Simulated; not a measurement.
**Calculated ¹⁷⁵Lu nuclear quadrupole resonance for KLuC2O6**

Cell: a Materials Project structure (computed, not necessarily an observed phase), atoms as given.

```cif
data_KLuC2O6
_symmetry_space_group_name_H-M 'C2/c'
_symmetry_Int_Tables_number 15
_cell_length_a 8.4617
_cell_length_b 9.3999
_cell_length_c 6.8625
_cell_angle_alpha 90.000
_cell_angle_beta 110.772
_cell_angle_gamma 90.000
loop_
_atom_site_label
_atom_site_type_symbol
_atom_site_symmetry_multiplicity
_atom_site_Wyckoff_symbol
_atom_site_fract_x
_atom_site_fract_y
_atom_site_fract_z
K K 4 e 0.5000 0.1203 0.7500
Lu Lu 4 e 0.5000 0.5955 0.7500
C C 8 f 0.2319 0.8776 0.7560
O9 O 8 f 0.3325 0.7722 0.7788
O13 O 8 f 0.2656 0.9843 0.8835
O17 O 8 f 0.5832 0.3822 0.6043
```

One atom of each set is listed; the run and its k-mesh use a cell of 20 atoms with edges of 6.32, 6.32, 6.86 Å.

All values are calculated (DFT, r2SCAN, plane waves and PAW, scalar-relativistic, 500 eV cutoff, Γ-centred 4×4×4 k-points, Fermi–Dirac smearing 0.02 eV), not measured.

¹⁷⁵Lu: I = 7/2, Q = 3490 mb (year-2017 value). Static lattice, zero field.

(1) The simulated lines lie at 106.0, 120.0, 165.9, 226.0 MHz. What are |C_Q|, η and |V_zz| at Lu?

## Answers

(1) For I = 7/2 and η = 0 the lines are |C_Q|/14 times 1, 2 and 3; η shifts the lowest up most. At large η the states mix, and weaker lines appear at sums of the main ones; lines under 5 % of the strongest are left out. Here |C_Q| = 816 MHz, η = 0.70 and |V_zz| = 9.67 × 10²¹ V/m². The calculation gives V_zz negative; the lines don't show the sign. The site has 8 O at 2.24–2.45 Å.

At this cell the principal stresses reach 5 GPa in size with r2SCAN, which can matter for small gradients. The largest force is 1.0 eV/Å, so the atoms aren't at the calculated equilibrium and relaxing them would move these values. Without spin–orbit coupling the gradients at and beside Lu can be off by some per cent, at some sites by more.

Timing: the run behind this (20 atoms in its input) took 2.4 min on one thread of Arm Neoverse V1. Launch command: `dft run input.yaml --threads 1 --pin off --max-ram 2560MiB --backend cpu --events-out ev --progress --plain --runs-dir out`. The host was shared, so the time is rough. The program was a development build.
